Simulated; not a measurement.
**AgBr: a sweep of one setting**

```xyz
2
Lattice="0.0000 2.8922 2.8922 2.8922 0.0000 2.8922 2.8922 2.8922 0.0000" Properties=species:S:1:pos:R:3 pbc="T T T"
Ag    0.0000    0.0000    0.0000
Br    2.8922    2.8922    2.8922
```

Atoms are numbered in the order listed.

The conventional cell has a = 5.784 Å, b = 5.784 Å, c = 5.784 Å, α = 90.00°, β = 90.00°, γ = 90.00°. Ag (atom 1) has 6 Br at 2.89 Å as nearest neighbours. Around Br (atom 2) lie 6 Ag at 2.89 Å.

Structure from Materials Project entry mp-23231 (possibly hypothetical), not relaxed further.

These are results of an electronic-structure code, DFT, r2SCAN, all-electron LAPW, scalar-relativistic, not measurements.

The runs use a Γ-centred 7×7×7 k mesh, Fermi–Dirac smearing of 0.02 eV, basis error target 1 meV/atom, no spin polarisation. One setting is then changed at a time.

```
      k mesh  free energy less the base's (meV/atom)  P (GPa)  gap on the mesh (eV)  cutoff chosen (eV)
7×7×7 (base)                                     0.0     0.02                     ?                 210
       2×2×2                                     416     5.95                 1.207                 210
       4×4×4                                     8.4        ?                 1.292                 210
       5×5×5                                     1.5     0.06                 1.430                 210
    10×10×10                                    -0.1     0.02                 1.296                 210
```

Problem. Fill in "gap on the mesh (eV)" for the row "7×7×7 (base)".

Solution. 1.366.

Problem. What belongs in the row "4×4×4", column "P (GPa)"?

Solution. 0.22.

Time and hardware: 5 timed runs behind this (inputs of 2 atoms) took 5.3 to 28 s of wall time each (median 6.3 s), on one thread of Arm Neoverse N1 (where recorded). Launch command of the longest: `dft run input.yaml --threads 1 --pin off --max-ram 2048MiB --backend cpu --events-out ev --progress --plain --runs-dir out`. Some hosts were shared with other jobs. The program was a development build.
